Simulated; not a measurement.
A run on PbHfO3 (Pm-3m) from a database structure left the output below. The input holds the cell as the database lists it.

The cell given to it:
```
CELL_PARAMETERS angstrom
4.15548 0.00000 0.00000
0.00000 4.15548 0.00000
0.00000 0.00000 4.15548
ATOMIC_POSITIONS crystal
Hf 0.50000 0.50000 0.50000
Pb 0.00000 0.00000 0.00000
O 0.00000 0.50000 0.50000
O 0.50000 0.00000 0.50000
O 0.50000 0.50000 0.00000
```

Output, abridged:
```
Pseudopotential: Hf, paw, valence charge 26, recommended cutoff 420 eV
Pseudopotential: Pb, paw, valence charge 14, recommended cutoff 420 eV
Pseudopotential: O, paw, valence charge 6, recommended cutoff 420 eV
Crystal: 5 atoms, lattice volume = 71.757 Å³
Basis set: ecut = 420 eV, 1365 PW (Γ)
Bands: 35, of which v1, the nominal top of the filled ones, is band 29 counted from 1 (28 counted from 0)
Symmetry: 48 space group operations
Space group: Pm-3m (ITA 221)
k-points: 20 of 216
preconditioner: auto → Resta (q_TF=auto, 2.633 Å⁻¹)  ε∞=5.0  [insulator: Δε(μ)=2.447 eV  σ=0.020 eV  ℏωp=32.8 eV]
SCF 1 converged in 7 iterations: F = -29335.019770 eV  dr2 = 2.20e-8
relax step 1: F+E_penalty+E_count = -29335.01977044 eV  P = +1.244 GPa  Ω = 71.757 Å³
SCF 2 converged in 6 iterations: F = -29335.018669 eV  dr2 = 2.82e-8
relax step 2: F+E_penalty+E_count = -29335.01866909 eV  P = -0.582 GPa  Ω = 72.531 Å³
SCF 3 converged in 6 iterations: F = -29335.019978 eV  dr2 = 2.66e-9
relax step 3: F+E_penalty+E_count = -29335.01997807 eV  P = -0.006 GPa  Ω = 72.283 Å³
SCF 4 converged in 6 iterations: F = -29335.021788 eV  dr2 = 6.64e-12
relax step 4: F+E_penalty+E_count = -29335.02178773 eV  P = +0.039 GPa  Ω = 72.283 Å³  (SCF on a basis re-selected at this cell)
SCF converged after 6 iterations
Free energy (F): -29335.021788 eV
Fermi energy:    12.327712 eV
--- Forces (eV/Å), atoms counted from 1 ---
  atom   1  Hf      0.00000      0.00000      0.00000
  atom   2  Pb      0.00000      0.00000      0.00000
  atom   3  O       0.00000      0.00000      0.00000
  atom   4  O       0.00000      0.00000      0.00000
  atom   5  O       0.00000      0.00000      0.00000
--- Stress (GPa, compression-positive) ---
        0.039066       0.000000       0.000000
        0.000000       0.039066       0.000000
        0.000000       0.000000       0.039066
  P = ⅓ Tr σ = 0.0391 GPa (0.391 kbar)
--- Relaxed structure (3 steps of the walk, 3 accepted, 1 SCFs on fresh bases) ---
  F+E_penalty+E_count = -29335.02178773 eV
  cell:  # Å, volume = 72.2828 Å³
    - [4.165606, 0.000000, 0.000000]
    - [0.000000, 4.165606, 0.000000]
    - [0.000000, 0.000000, 4.165606]
  atoms:
    - { symbol: Hf, position: [0.500000, 0.500000, 0.500000] }
    - { symbol: Pb, position: [0.000000, 0.000000, 0.000000] }
    - { symbol: O, position: [0.000000, 0.500000, 0.500000] }
    - { symbol: O, position: [0.500000, 0.000000, 0.500000] }
    - { symbol: O, position: [0.500000, 0.500000, 0.000000] }
```

**Question.** What input produced it? Give the YAML.

**Answer.**
```yaml
crystal:
  # lattice and atoms as above
kpoints:
  mp_grid: { grid: [6, 6, 6] }
hamiltonian:
  xc: pbe
scf:
  occupations: { method: fermi_dirac, width: 0.02 }
relax:
  f_tol: 0.005
  cell: {}
```
The relax steps with a changing cell volume need the relax block with cell. Close relatives of this functional can't be ruled out from these lines alone. This is the file that was run; thresholds and some counts can't be read off the log exactly.

Run as `dft run input.yaml --threads 4 --pin off --max-ram 6451MiB --backend cpu --events-out ev --progress --plain --runs-dir out`. Wall time 4.1 s on 4 threads of Arm Neoverse V1, with other jobs on the host, load about 0.4 per core; peak host memory 0.43 GiB.

Spin-unpolarised throughout; all numbers are computed.
